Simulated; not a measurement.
**VIr under strain**

Computed with an electronic-structure code, DFT PBE, scalar-relativistic, plane waves, PAW. (420 eV cutoff, 16×16×12 k-mesh, Gaussian smearing of 0.10 eV, no spin polarisation)

Reference structure (relaxed):

```xyz
2
Lattice="2.7522 0.0000 0.0000 0.0000 2.7522 0.0000 0.0000 0.0000 3.6674" Properties=species:S:1:pos:R:3 pbc="T T T"
V     1.3761    1.3761    1.8337
Ir    0.0000    0.0000    0.0000
```

Deformation: all cell vectors scaled alike, the atoms relaxed, all within the symmetry that the strain leaves. Energies are extrapolated to zero smearing. Stress is positive in compression, on the Cartesian axes of the cell above.

Spin–orbit coupling is left out, which can shift energies with elements as heavy as these.

Strains computed: -4.5, -3.0, -1.5, +1.5, +3.0, +4.5 %.

(1) At which strain does the energy stand 86.8 meV/atom over the relaxed crystal with σxx = -19.73, σyy = -19.73, σzz = -19.90 GPa?

Results:

(1) +3.0 %.

Run times: 7 of the runs behind this (PBE single point; inputs of 2 atoms) took 3.6 to 8.6 s of wall time each (median 4.2 s), on one thread (processor not recorded). The program was a development build.
